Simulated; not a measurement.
# KHO: a ladder of calculations

Cell of run 1: a structure deposited in the COD.

Space group P2_1/c (No. 14); a = 5.9030, b = 3.9420, c = 7.9219 Å, β = 113.95°.

```csv
site,Wyckoff,site symmetry,x,y,z
K,4e,1,0.2950,0.7430,0.0590
H,4e,1,0.9310,0.8610,0.2370
O,4e,1,0.7660,0.7360,0.2110
```

One atom of each set is listed.

Relaxed positions (PBE, cell held):

K (0.2846, 0.7452, 0.0642)
H (0.9269, 0.8768, 0.2335)
O (0.7877, 0.7250, 0.2165)

All runs are DFT with the program (plane waves and PAW, scalar-relativistic unless spin–orbit coupling is named, Γ-centred meshes, Fermi–Dirac smearing where given) in this cell.

Run 1: PBE, atoms as given; 420 eV, 4×6×3 k-points, smearing 0.02 eV.
Run 2: PBE, atoms relaxed; 420 eV, 4×6×3 k-points, smearing 0.02 eV.
Run 3: r2SCAN, at the relaxed atoms; 500 eV, 4×6×3 k-points, smearing 0.02 eV.

```csv
run,K V_zz (η),H V_zz (η),O V_zz (η)
1,-1.09 (0.73),2.63 (0.03),14.19 (0.07)
2,?,?,?
3,-1.63 (0.54),3.75 (0.02),12.73 (0.06)
```

V_zz in 10²¹ V/m².

(1) Estimate the row of run 2.

Results:

(1) K: -1.56 (0.52); H: 3.82 (0.02); O: 12.11 (0.08). It lies nearest to run 3, from whose tensors on these sites it differs by 0.61 at most (largest principal value of the difference, on O). Taken one at a time, the positions of the atoms (as given or relaxed) move the tensors on these sites by up to 4.15 (largest principal value of the change, on O), the functional (r2SCAN with its higher cutoff) by 0.61 (O).

In runs 1, 3 the atoms aren't at the calculated equilibrium (largest force 2.4, 0.44 eV/Å).

Cost: 3 timed runs behind this (inputs of 12 atoms) took 7.6 to 30 s of wall time each, on one thread of Intel Xeon 6975P-C (Granite Rapids). Launch command: `dft run input.yaml --threads 1 --pin off --max-ram 2560MiB --backend cpu --events-out ev --progress --plain --runs-dir out`. The hosts were shared, so the times are rough. The program was a development build.
